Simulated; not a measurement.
The cell is a 4-atom cell of KYS₂ from a published structure; cell and atoms were relaxed with r2SCAN. It is trigonal, R-3m (No. 166); a = 4.044 Å, c = 21.940 Å in the conventional setting, 25.89 Å³ an atom. K has 6 S at 3.19 Å; Y has 6 S at 2.77 Å; S has 3 Y at 2.77 Å and 3 K at 3.19 Å.

```
K Y S
1.0
     2.02182    1.16730    7.31337
    -2.02182    1.16730    7.31337
     0.00000   -2.33459    7.31337
K Y S
1 1 2
Direct
  0.00000 0.00000 0.00000
  0.50000 0.50000 0.50000
  0.23429 0.23429 0.23429
  0.76571 0.76571 0.76571
```

3 runs of a PAW code on this cell differ in the functional (and in the settings that go with it). Levels are in eV from each run's valence top; v1 is the last filled band, c1 the first empty one.

Run A, mean stress -3.6 GPa (compression positive):

| point | v5 | v3 | v1 | c1 | c2 | c3 |
| --- | --- | --- | --- | --- | --- | --- |
| Γ | -1.60 | -0.28 | 0.00 | 3.33 | 3.33 | 3.47 |
| T | -1.55 | -1.18 | -0.12 | 3.39 | 3.39 | 3.61 |
| H₂ | -2.24 | -1.25 | -1.11 | 3.49 | 4.14 | 4.47 |
| L | -2.08 | -1.37 | -0.78 | 2.60 | 4.75 | 4.87 |

Run B, mean stress 0.0 GPa (compression positive):

| point | v5 | v3 | v1 | c1 | c2 | c3 |
| --- | --- | --- | --- | --- | --- | --- |
| Γ | -1.59 | -0.27 | 0.00 | 3.95 | 3.95 | 4.19 |
| T | -1.54 | -1.06 | -0.11 | 4.01 | 4.01 | 4.33 |
| H₂ | -2.20 | -1.23 | -1.09 | 4.12 | 4.78 | 5.12 |
| L | -2.06 | -1.36 | -0.79 | 3.19 | 5.46 | 5.55 |

Run C, mean stress +0.4 GPa (compression positive):

| point | v5 | v3 | v1 | c1 | c2 | c3 |
| --- | --- | --- | --- | --- | --- | --- |
| Γ | -1.57 | -0.27 | 0.00 | 3.50 | 3.50 | 3.72 |
| T | -1.52 | -1.09 | -0.11 | 3.55 | 3.55 | 3.81 |
| H₂ | -2.18 | -1.22 | -1.08 | 3.67 | 4.30 | 4.62 |
| L | -2.02 | -1.35 | -0.77 | 2.76 | 5.01 | 5.03 |

Problem. Match the runs to LDA, PBE, r2SCAN.

Solution. A is LDA, B is r2SCAN, C is PBE. In order of the gap: LDA 2.15, PBE 2.34, r2SCAN 2.75 eV. The stress vanishes for r2SCAN, which relaxed the cell.

No spin polarisation; the structure comes from an open crystallographic database, the properties from the calculation.

Wall time of the runs with 4 atoms in the input: LDA single point, 2.3 s; PBE band structure, 3 s; PBE relaxation, 4.4 s; r2SCAN single point, 6.4 s; r2SCAN relaxation, 12 s. They ran on 2 threads (processor not recorded). Launch command: `dft run input.yaml --threads 2 --pin off --max-ram 2211MiB --backend cpu --events-out ev --progress --plain --runs-dir out`. The times give a sense of scale, and aren't a controlled comparison. The program was a development build.
